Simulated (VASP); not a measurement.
# Li2HN (Pnma) in VASP: further runs

One crystal, Li2HN, is run at these levels: PBE; tasks: electric field gradients.

All numbers are computed with VASP 6.6.1; they aren't measurements. Logs are shortened: lines on timing, memory, paths and dates and some standing lists are left out, and cuts for length are marked.

### Step 1. The crystal as given

Symmetry: Pnma, No. 62, orthorhombic system. Conventional cell: a = 7.839 Å, b = 3.600 Å, c = 4.917 Å, α = 90.00°, β = 90.00°, γ = 90.00°. Li (site symmetry m) has 4 N at 2.14 to 2.32 Å and 1 H at 2.26 Å and 5 Li at 2.33 to 2.43 Å as nearest neighbours. Around Li (site symmetry m) lie 3 N at 1.90 to 2.09 Å and 2 H at 2.05 Å. H (site symmetry m) has 1 N at 1.03 Å as nearest neighbours. N (site symmetry m) is surrounded by 1 H at 1.03 Å.

The cell comes from a database or a generator and needn't be the stable form of this composition.

### Step 2. Electric field gradients, PBE

INCAR reads:

```
ALGO     = Normal         # electronic algorithm
EDIFF    = 1E-8           # SCF threshold, eV
ENCUT    = 520            # plane-wave cutoff, eV
GGA      = PE             # functional
ISIF     = 2              # what is computed and relaxed
ISMEAR   = -1             # smearing method
LASPH    = True           # aspherical terms in the spheres
LCHARG   = False          # write CHGCAR
LEFG     = True         
LREAL    = Auto         
LWAVE    = False          # write WAVECAR
NBANDS   = 38             # bands
NELM     = 60             # most SCF steps
PREC     = Accurate       # precision mode
SIGMA    = 0.02           # smearing width, eV
```

KPOINTS reads:

```
k-points
0
Gamma
  4 8 6
```

POSCAR reads:

```
Li2HN
1.0
    7.8392270000      0.0000000000      0.0000000000
    0.0000000000      3.6004920000      0.0000000000
    0.0000000000      0.0000000000      4.9174510000
Li H N
8 4 4
Direct
    0.6018170000      0.2500000000      0.0357370000
    0.1018170000      0.2500000000      0.4642630000
    0.3981830000      0.7500000000      0.9642630000
    0.8981830000      0.7500000000      0.5357370000
    0.7022750000      0.2500000000      0.5900060000
    0.2022750000      0.2500000000      0.9099940000
    0.2977250000      0.7500000000      0.4099940000
    0.7977250000      0.7500000000      0.0900060000
    0.9215380000      0.2500000000      0.1069190000
    0.4215380000      0.2500000000      0.3930810000
    0.0784620000      0.7500000000      0.8930810000
    0.5784620000      0.7500000000      0.6069190000
    0.8524960000      0.2500000000      0.2858320000
    0.3524960000      0.2500000000      0.2141680000
    0.1475040000      0.7500000000      0.7141680000
    0.6475040000      0.7500000000      0.7858320000
```

Potentials or basis: VASP PAW PBE potentials, release 64 (Li_sv, H, N).

Run with:

```console
> cat potpaw_PBE.64/Li_sv/POTCAR potpaw_PBE.64/H/POTCAR potpaw_PBE.64/N/POTCAR > POTCAR
> mpirun -np 1 vasp_std > vasp.out
```

OUTCAR:

```text
EDIFF = 1E-8
   ENCUT = 520
   GGA = PE
   ISIF = 2
   ISMEAR = -1
   LASPH = True
   LREAL = Auto
   NELM = 60
   PREC = Accurate

 ion  position               nearest neighbor table
   1  0.602  0.250  0.036-  14 2.14   5 2.33   8 2.38   8 2.38   3 2.43   3 2.43
   2  0.102  0.250  0.464-  13 2.14   6 2.33   7 2.38   7 2.38   4 2.43   4 2.43
   3  0.398  0.750  0.964-  16 2.14   7 2.33   6 2.38   6 2.38   1 2.43   1 2.43
   4  0.898  0.750  0.536-  15 2.14   8 2.33   5 2.38   5 2.38   2 2.43   2 2.43
   5  0.702  0.250  0.590-  13 1.90  16 2.09  16 2.09   1 2.33   4 2.38   4 2.38
   6  0.202  0.250  0.910-  14 1.90  15 2.09  15 2.09   2 2.33   3 2.38   3 2.38
   7  0.298  0.750  0.410-  15 1.90  14 2.09  14 2.09   3 2.33   2 2.38   2 2.38
   8  0.798  0.750  0.090-  16 1.90  13 2.09  13 2.09   4 2.33   1 2.38   1 2.38
   9  0.922  0.250  0.107-  13 1.03
  10  0.422  0.250  0.393-  14 1.03
  11  0.078  0.750  0.893-  15 1.03
  12  0.578  0.750  0.607-  16 1.03
  13  0.852  0.250  0.286-   9 1.03   5 1.90   8 2.09   8 2.09   2 2.14
  14  0.352  0.250  0.214-  10 1.03   6 1.90   7 2.09   7 2.09   1 2.14
  15  0.148  0.750  0.714-  11 1.03   7 1.90   6 2.09   6 2.09   4 2.14
  16  0.648  0.750  0.786-  12 1.03   8 1.90   5 2.09   5 2.09   3 2.14

  LATTYP: Found a simple orthorhombic cell.
 ALAT       =     3.6004920000
 B/A-ratio  =     1.3657719556
 C/A-ratio  =     2.1772654959

  Lattice vectors:

 A1 = (   0.0000000000,   3.6004920000,   0.0000000000)
 A2 = (   0.0000000000,   0.0000000000,   4.9174510000)
 A3 = (   7.8392270000,   0.0000000000,   0.0000000000)

Analysis of symmetry for initial positions (statically):
=====================================================================
 Subroutine PRICEL returns:
 Original cell was already a primitive cell.

 Routine SETGRP: Setting up the symmetry group for a
 simple orthorhombic supercell.

 Subroutine GETGRP returns: Found  8 space group operations
 (whereof  2 operations were pure point group operations)
 out of a pool of  8 trial point group operations.

The static configuration has the point symmetry S_2 .
 The point group associated with its full space group is D_2h.

Analysis of symmetry for dynamics (positions and initial velocities):
=====================================================================
 Subroutine PRICEL returns:
 Original cell was already a primitive cell.

 Routine SETGRP: Setting up the symmetry group for a
 simple orthorhombic supercell.

 Subroutine GETGRP returns: Found  8 space group operations
 (whereof  2 operations were pure point group operations)
 out of a pool of  8 trial point group operations.

The dynamic configuration has the point symmetry S_2 .
 The point group associated with its full space group is D_2h.

 Subroutine INISYM returns: Found  8 space group operations
 (whereof  2 operations are pure point group operations),
 and found     1 'primitive' translations

----------------------------------------------------------------------------------------

                                     Primitive cell

  volume of cell :     138.7954

  direct lattice vectors                    reciprocal lattice vectors
     7.839227000  0.000000000  0.000000000     0.127563598  0.000000000  0.000000000
     0.000000000  3.600492000  0.000000000     0.000000000  0.277739820  0.000000000
     0.000000000  0.000000000  4.917451000     0.000000000  0.000000000  0.203357390

  length of vectors
     7.839227000  3.600492000  4.917451000     0.127563598  0.277739820  0.203357390

  position of ions in fractional coordinates (direct lattice)
     0.601817000  0.250000000  0.035737000
     0.101817000  0.250000000  0.464263000
     0.398183000  0.750000000  0.964263000
     0.898183000  0.750000000  0.535737000
     0.702275000  0.250000000  0.590006000
     0.202275000  0.250000000  0.909994000
[... 8 lines left out ...]
     0.147504000  0.750000000  0.714168000
     0.647504000  0.750000000  0.785832000

  ion indices of the primitive-cell ions
   primitive index   ion index
[... 96 lines left out ...]
   POTIM  = 0.5000    time-step for ionic-motion
   TEBEG  =    0.0;   TEEND  =   0.0 temperature during run
   PSTRESS=    0.0 pullay stress
   NELECT =      48.0000    total number of electrons
   NUPDOWN=      -1.0000    fix difference up-down
   EMIN   =  10.00;   EMAX   =-10.00  energy-range for DOS
   EFERMI =   0.00;   METHOD = LEGACY
   ISMEAR =    -1;   SIGMA  =   0.02  broadening in eV -4-tet -1-fermi 0-gaus
   EFERMI_NEDOS =   21; number of points for ismear=-14 and -15
   IALGO  =     38    algorithm
   IMIX   =      4    mixing-type and parameters
     AMIX     =   0.40;   BMIX     =  1.00
     AMIX_MAG =   1.60;   BMIX_MAG =  1.00
  volume/ion in A,a.u.               =       8.67        58.54
  Fermi-wavevector in a.u.,A,eV,Ry     =   1.149115  2.171513 17.966024  1.320466
  Thomas-Fermi vector in A             =   2.285786
   LORBIT       =      0    0 simple, 1 ext, 2 COOP (PROOUT), +10 PAW based schemes
   GGA     = PE    functional components
   LHFCALC =     F    Hartree Fock is set to
   AEXX    =    0.0000 exact exchange contribution
   IVDW    =     0    specifies the selected vdW correction
   LEPSILON=     F    determine dielectric tensor
   LRPA    =     F    only Hartree local field effects (RPA)
 non-spin polarized calculation
  energy-cutoff  :      520.00
  volume of cell :      138.80
 maximum number of plane-waves:      3776
 NGX is ok and might be reduce to    60
   NGX = 29   NGY = 13   NGZ = 19

 number of electron      48.0000000 magnetization

 Free energy of the ion-electron system (eV)
  ---------------------------------------------------
  ext. energy  EPLUGINS =         0.00000000
  ---------------------------------------------------
  free energy    TOTEN  =       -70.33453943 eV

  energy without entropy =      -70.33453943  energy(sigma->0) =      -70.33453943

 E-fermi :   1.9860     XC(G=0):  -8.8947

 val. band max:        1.5023133822   @ k =   0.0000   0.0000   0.0000
 cond. band min:       3.6197041229   @ k =   0.0000   0.0000   0.0000
 fundamental gap:      2.1173907407
 Fermi energy:         1.9860156286

 k-point     1 :       0.0000    0.0000    0.0000
  band No.  band energies     occupation
      1     -42.8789      2.00000
      2     -42.8540      2.00000
      3     -42.8142      2.00000
      4     -42.8083      2.00000
      5     -42.7857      2.00000
      6     -42.7348      2.00000
[... 925 lines left out ...]
     35      10.8416      0.00000
     36      10.8416      0.00000

 [... further k-points ...]

 [bands above 36 left out]

------------------------ aborting loop because EDIFF is reached ----------------------------------------

  FORCE on cell =-STRESS in cart. coord.  units (eV):
  Direction    XX          YY          ZZ          XY          YZ          ZX
  --------------------------------------------------------------------------------------
  -------------------------------------------------------------------------------------
  Total       -0.7340631     -0.5471835     -0.4447181      0.0000000      0.0000000      0.0000000
  in kB       -8.4736169     -6.3163824     -5.1335796      0.0000000      0.0000000      0.0000000
  external PRESSURE =      -6.6411930 kB  Pullay stress =       0.0000000 kB

 VOLUME and BASIS-vectors are now :
 -----------------------------------------------------------------------------
  energy-cutoff  :      520.00
  volume of cell :      138.80
      direct lattice vectors                 reciprocal lattice vectors
     7.839227000  0.000000000  0.000000000     0.127563598  0.000000000  0.000000000
     0.000000000  3.600492000  0.000000000     0.000000000  0.277739820  0.000000000
     0.000000000  0.000000000  4.917451000     0.000000000  0.000000000  0.203357390

 POSITION                                       TOTAL-FORCE (eV/Angst)
 -----------------------------------------------------------------------------------
      4.71778      0.90012      0.17573        -0.011585      0.000000      0.020824
      0.79817      0.90012      2.28299        -0.011585      0.000000     -0.020824
      3.12145      2.70037      4.74172         0.011585      0.000000     -0.020824
      7.04106      2.70037      2.63446         0.011585      0.000000      0.020824
      5.50529      0.90012      2.90133         0.025695      0.000000     -0.034214
      1.58568      0.90012      4.47485         0.025695      0.000000      0.034214
[... 8 lines left out ...]
      1.15632      2.70037      3.51189         0.109363     -0.000000     -0.204857
      5.07593      2.70037      3.86429         0.109363     -0.000000      0.204857
 -----------------------------------------------------------------------------------
    total drift:                                0.000000      0.000000     -0.000000

  FREE ENERGIE OF THE ION-ELECTRON SYSTEM (eV)
  ---------------------------------------------------
  free  energy   TOTEN  =       -70.3345394332 eV

  energy  without entropy=      -70.3345394332  energy(sigma->0) =      -70.33453943

 Electric field gradients (V/A^2)
---------------------------------------------------------------------
 ion       V_xx      V_yy      V_zz      V_xy      V_xz      V_yz
---------------------------------------------------------------------
   1      -0.587     0.065     0.521    -0.000     0.379    -0.000
   2      -0.587     0.065     0.521     0.000    -0.379     0.000
   3      -0.587     0.065     0.521     0.000     0.379     0.000
   4      -0.587     0.065     0.521    -0.000    -0.379     0.000
   5       1.962    -1.381    -0.581    -0.000     1.605     0.000
   6       1.962    -1.381    -0.581    -0.000    -1.605    -0.000
[... 8 lines left out ...]
  15       3.136   -34.913    31.777    -0.000   -38.888     0.000
  16       3.136   -34.913    31.777    -0.000    38.888    -0.000
---------------------------------------------------------------------

 Electric field gradients after diagonalization (V/A^2)
 (convention: |V_zz| > |V_xx| > |V_yy|)
----------------------------------------------------------------------
 ion       V_xx      V_yy      V_zz     asymmetry (V_yy - V_xx)/ V_zz
----------------------------------------------------------------------
   1       0.638     0.065    -0.704       0.814
   2       0.638     0.065    -0.704       0.814
   3       0.638     0.065    -0.704       0.814
   4       0.638     0.065    -0.704       0.814
   5      -1.381    -1.357     2.738       0.009
   6      -1.381    -1.357     2.738       0.009
[... 8 lines left out ...]
  15     -34.913   -23.985    58.898       0.186
  16     -34.913   -23.985    58.898       0.186
----------------------------------------------------------------------

           NMR quadrupolar parameters

 Cq : quadrupolar parameter    Cq=e*Q*V_zz/h
 eta: asymmetry parameters     (V_yy - V_xx)/ V_zz
 Q  : nuclear electric quadrupole moment in mb (millibarn)
----------------------------------------------------------------------
 ion       Cq(MHz)       eta       Q (mb)
----------------------------------------------------------------------
   1      -0.002       0.814       1.000
   2      -0.002       0.814       1.000
   3      -0.002       0.814       1.000
   4      -0.002       0.814       1.000
   5       0.007       0.009       1.000
   6       0.007       0.009       1.000
[... 8 lines left out ...]
  15       0.142       0.186       1.000
  16       0.142       0.186       1.000
----------------------------------------------------------------------
```

It took 6.1 min on 1 thread of Intel Xeon 6975P-C (Granite Rapids), shared host; peak memory 0.36 GiB.

Results:

```yaml
Free_energy: -70.3345 eV
Largest_force: 0.232 eV/Å
Band_gap_on_the_k_mesh: 2.12 eV, direct
```

Forces on the atoms (eV/Å):
```
Li  -0.012  0.000  0.021
Li  -0.012  0.000 -0.021
Li   0.012  0.000 -0.021
Li   0.012  0.000  0.021
Li   0.026  0.000 -0.034
Li   0.026  0.000  0.034
Li  -0.026  0.000  0.034
Li  -0.026  0.000 -0.034
H    0.106  0.000 -0.154
H    0.106  0.000  0.154
H   -0.106  0.000  0.154
H   -0.106  0.000 -0.154
N   -0.109  0.000  0.205
N   -0.109  0.000 -0.205
N    0.109  0.000 -0.205
N    0.109  0.000  0.205
```

Electric field gradients, principal values (V/Å²):
```tsv
atom	Vxx	Vyy	Vzz
1 Li	0.065	0.638	-0.704
2 Li	0.065	0.638	-0.704
3 Li	0.065	0.638	-0.704
4 Li	0.065	0.638	-0.704
5 Li	-1.357	-1.381	2.738
6 Li	-1.357	-1.381	2.738
7 Li	-1.357	-1.381	2.738
8 Li	-1.357	-1.381	2.738
9 H	-18.272	-18.948	37.220
10 H	-18.272	-18.948	37.220
11 H	-18.272	-18.948	37.220
12 H	-18.272	-18.948	37.220
13 N	-23.985	-34.913	58.898
14 N	-23.985	-34.913	58.898
15 N	-23.985	-34.913	58.898
16 N	-23.985	-34.913	58.898
```

Caveat: the cutoff is under 1.25 times the usual one of these potentials, so pressure, stress and relaxed cells hold a basis-set (Pulay) error.

### Step 3. Electric field gradients, PBE

INCAR reads:

```
ALGO = Normal
EDIFF = 1E-8
ENCUT = 520
GGA = PE
ISIF = 2
ISMEAR = -1
LASPH = T
LCHARG = F
LEFG = T
LREAL = Auto
LWAVE = F
NBANDS = 38
NELM = 100
PREC = Accurate
SIGMA = 0.02
```

KPOINTS reads:

```
Automatic mesh
0
Gamma
  4 8 6
  0.5 0.5 0.5
```

POSCAR is that of step 2.

Potentials or basis: VASP PAW PBE potentials, release 64 (Li_sv, H, N).

Run with:

```console
> cat potpaw_PBE.64/Li_sv/POTCAR potpaw_PBE.64/H/POTCAR potpaw_PBE.64/N/POTCAR > POTCAR
> mpirun -np 1 vasp_std > vasp.out
```

OUTCAR:

```text
EDIFF = 1E-8
   ENCUT = 520
   GGA = PE
   ISIF = 2
   ISMEAR = -1
   LASPH = T
   LREAL = Auto
   NELM = 100
   PREC = Accurate

 ion  position               nearest neighbor table
   1  0.602  0.250  0.036-  14 2.14   5 2.33   8 2.38   8 2.38   3 2.43   3 2.43
   2  0.102  0.250  0.464-  13 2.14   6 2.33   7 2.38   7 2.38   4 2.43   4 2.43
   3  0.398  0.750  0.964-  16 2.14   7 2.33   6 2.38   6 2.38   1 2.43   1 2.43
   4  0.898  0.750  0.536-  15 2.14   8 2.33   5 2.38   5 2.38   2 2.43   2 2.43
   5  0.702  0.250  0.590-  13 1.90  16 2.09  16 2.09   1 2.33   4 2.38   4 2.38
   6  0.202  0.250  0.910-  14 1.90  15 2.09  15 2.09   2 2.33   3 2.38   3 2.38
   7  0.298  0.750  0.410-  15 1.90  14 2.09  14 2.09   3 2.33   2 2.38   2 2.38
   8  0.798  0.750  0.090-  16 1.90  13 2.09  13 2.09   4 2.33   1 2.38   1 2.38
[... 1235 lines left out ...]

 Electric field gradients after diagonalization (V/A^2)
 (convention: |V_zz| > |V_xx| > |V_yy|)
----------------------------------------------------------------------
 ion       V_xx      V_yy      V_zz     asymmetry (V_yy - V_xx)/ V_zz
----------------------------------------------------------------------
   1       0.638     0.066    -0.704       0.812
   2       0.638     0.066    -0.704       0.812
   3       0.638     0.066    -0.704       0.812
   4       0.638     0.066    -0.704       0.812
   5      -1.380    -1.358     2.738       0.008
   6      -1.380    -1.358     2.738       0.008
[... 8 lines left out ...]
  15     -34.912   -23.987    58.898       0.185
  16     -34.912   -23.987    58.898       0.185
----------------------------------------------------------------------

           NMR quadrupolar parameters

 Cq : quadrupolar parameter    Cq=e*Q*V_zz/h
 eta: asymmetry parameters     (V_yy - V_xx)/ V_zz
 Q  : nuclear electric quadrupole moment in mb (millibarn)
----------------------------------------------------------------------
 ion       Cq(MHz)       eta       Q (mb)
----------------------------------------------------------------------
   1      -0.002       0.812       1.000
   2      -0.002       0.812       1.000
   3      -0.002       0.812       1.000
   4      -0.002       0.812       1.000
   5       0.007       0.008       1.000
   6       0.007       0.008       1.000
[... 8 lines left out ...]
  15       0.142       0.185       1.000
  16       0.142       0.185       1.000
----------------------------------------------------------------------
```

OSZICAR:

```text
N       E                     dE             d eps       ncg     rms          rms(c)
DAV:   1     0.354787822442E+03    0.35479E+03   -0.20848E+04  1824   0.137E+03
DAV:   2    -0.276792228645E+02   -0.38247E+03   -0.34937E+03  2110   0.365E+02
DAV:   3    -0.761610495393E+02   -0.48482E+02   -0.48095E+02  2702   0.103E+02
[... 13 lines left out ...]
DAV:  17    -0.703344983379E+02   -0.83114E-07   -0.13797E-07  2784   0.216E-03    0.863E-04
DAV:  18    -0.703344984567E+02   -0.11884E-06   -0.12953E-08  1394   0.680E-04    0.296E-04
DAV:  19    -0.703344985488E+02   -0.92086E-07   -0.71335E-09  1326   0.582E-04    0.145E-04
DAV:  20    -0.703344985294E+02    0.19387E-07   -0.17490E-09  1308   0.282E-04    0.508E-05
DAV:  21    -0.703344985251E+02    0.43087E-08   -0.42735E-10  1308   0.133E-04
   1 F= -.70334499E+02 E0= -.70334499E+02  d E =-.309775E-11
```

stdout:

```text
POSCAR found type information on POSCAR LiH N
 POSCAR found :  3 types and      16 ions
 scaLAPACK will be used
 LDA part: xc-table for (Slater+PW92), standard interpolation
 POSCAR, INCAR and KPOINTS ok, starting setup
 FFT: planning ... GRIDC
 FFT: planning ... GRID_SOFT
 FFT: planning ... GRID
 WAVECAR not read
 entering main loop
ion   1

ion   2

ion   3

ion   4

ion   5

ion   6

ion   7

ion   8

ion   9

ion  10

ion  11

ion  12

ion  13

ion  14

ion  15

ion  16
```

Run time: 3.1 min. Hardware: 1 thread of Intel Xeon 6975P-C (Granite Rapids), shared host; peak memory 0.28 GiB.

What came out:

```
Free energy            : -70.3345 eV
Largest force          : 0.232 eV/Å
Band gap on the k mesh : 2.47 eV, direct
```

Forces on the atoms (eV/Å):
```
Li  -0.012  0.000  0.021
Li  -0.012  0.000 -0.021
Li   0.012  0.000 -0.021
Li   0.012  0.000  0.021
Li   0.026  0.000 -0.034
Li   0.026  0.000  0.034
Li  -0.026  0.000  0.034
Li  -0.026  0.000 -0.034
H    0.106  0.000 -0.154
H    0.106  0.000  0.154
H   -0.106  0.000  0.154
H   -0.106  0.000 -0.154
N   -0.109  0.000  0.205
N   -0.109  0.000 -0.205
N    0.109  0.000 -0.205
N    0.109  0.000  0.205
```

Levels at points of the mesh, in eV from the valence-band top:
| k point | band 21 | band 22 | band 23 | band 24 | band 25 | band 26 | band 27 | band 28 |
| --- | --- | --- | --- | --- | --- | --- | --- | --- |
| (0.12, 0.06, 0.08) | -0.83 | -0.49 | -0.30 | 0.00 | 2.47 | 3.48 | 4.24 | 5.34 |

Electric field gradients, principal values (V/Å²):
```csv
atom,Vxx,Vyy,Vzz
1 Li,0.066,0.638,-0.704
2 Li,0.066,0.638,-0.704
3 Li,0.066,0.638,-0.704
4 Li,0.066,0.638,-0.704
5 Li,-1.358,-1.380,2.738
6 Li,-1.358,-1.380,2.738
7 Li,-1.358,-1.380,2.738
8 Li,-1.358,-1.380,2.738
9 H,-18.274,-18.947,37.221
10 H,-18.274,-18.947,37.221
11 H,-18.274,-18.947,37.221
12 H,-18.274,-18.947,37.221
13 N,-23.987,-34.912,58.898
14 N,-23.987,-34.912,58.898
15 N,-23.987,-34.912,58.898
16 N,-23.987,-34.912,58.898
```

Caveat: the cutoff is under 1.25 times the usual one of these potentials, so pressure, stress and relaxed cells hold a basis-set (Pulay) error.
